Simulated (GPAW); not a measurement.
Crystal: TiTeSe.

```
Te Se Ti
1.0
     3.68513    0.00000    0.00000
    -1.84256    3.19141    0.00000
     0.00000    0.00000    6.63475
Te Se Ti
1 1 1
Direct
  0.66667 0.33333 0.25167
  0.33333 0.66667 0.76962
  0.00000 0.00000 0.97872
```

The cell comes from a database or a generator and needn't be the stable form of this composition.

* Program: GPAW 26.7.0
* Task: single point
* Functional: PBE
* Potentials or basis: GPAW PAW data sets (gpaw-data 1.2.1)
* Cutoff: 600 eV
* Basis: pw
* k mesh: 8 × 8 × 4
* Occupations: fermi-dirac, width 0.05 eV
* Spin: no spin polarisation

On this cell: pressure 0.2 GPa; largest force 0.181 eV/Å; band gap on the k mesh none (metal or under the smearing width).

The same run follows on a disturbed copy (atoms moved at random, drawn with an rms of 0.05 Å):

```
Te Se Ti
1.0
     3.68513    0.00000    0.00000
    -1.84256    3.19141    0.00000
     0.00000    0.00000    6.63475
Te Se Ti
1 1 1
Direct
  0.67462 0.33907 0.24812
  0.32357 0.64340 0.76256
  0.01716 0.99955 0.98242
```

Problem. What changes?

Solution. The energy (extrapolated to zero smearing) moves by +12.7 meV/atom; pressure 0.0 GPa; largest force 0.741 eV/Å; band gap on the k mesh none (metal or under the smearing width).

Forces in eV/Å, atoms in the order of the input:
```
Te   0.064 -0.158  0.477
Se   0.117  0.295  0.229
Ti  -0.181 -0.137 -0.706
```

Stress tensor (GPa, compression positive):
```
-0.98 -0.03 -0.10
-0.03 -0.11 -1.40
-0.10 -1.40  1.08
```

Caveats: this functional lacks dispersion, which binds the layers, so the pressure and a relaxed spacing across them are unreliable (some runs).

Timing: of two timed runs behind this (PBE single point; inputs of 3 atoms), the shorter took 37 s of wall time and the longer 2.2 min, on one thread of Arm Neoverse V2. The hosts were shared, so the times are rough.
